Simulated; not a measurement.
Structures of BiAu2: which is lowest?

Plane-wave DFT with scalar-relativistic PAW potentials, cutoff 420 eV, Γ-centred meshes chosen by cell and gap, Gaussian smearing with energies taken to zero width. Every cell was relaxed (cell and atoms) in a run of its own, within the symmetry of its start. Functional: PBEsol.

Relaxed structures (starts from databases or built by putting these elements on another compound's sites):
A. Fd-3m, 6 atoms in the computed cell, a = 7.944 Å; sites (symmetry × multiplicity) Bi -43m × 8, Au .-3m × 16; start: database
B. P4/nmm, 6 atoms in the computed cell, a = 4.176 Å, c = 7.374 Å; sites (symmetry × multiplicity) Au -4m2 × 2 + 4mm × 2, Bi 4mm × 2; start: built

Q: Rank them by energy. Could pressure change the order?

A:
| structure | group | E − E(lowest) (meV/atom) | V (Å³/atom) | gap on mesh (eV) |
| --- | --- | --- | --- | --- |
| A | Fd-3m | 0.0 | 20.89 | 0.00 |
| B | P4/nmm | 49 | 21.43 | 0.00 |

A is lowest, 49 meV/atom under B. The lowest is also the densest of these, so pressure wouldn't bring one of the others in at first order. Other structures may lie lower than all of these, and vibrations aren't counted.

Spin-orbit coupling is left out, which matters for the bands of heavy elements. For Tl, Pb and Bi spin-orbit coupling shifts energies too.

Time and hardware: of two timed runs behind this (PBEsol cell relaxation; inputs of 6 atoms), the shorter needed 29 s of wall time and the longer 3.1 min, on 1 to 2 threads of Arm Neoverse V2. Launch command of the longer: `dft run input.yaml --threads 1 --pin off --max-ram 2560MiB --backend cpu --events-out ev --progress --plain --runs-dir out`. The hosts were shared with other jobs. The program was a development build.
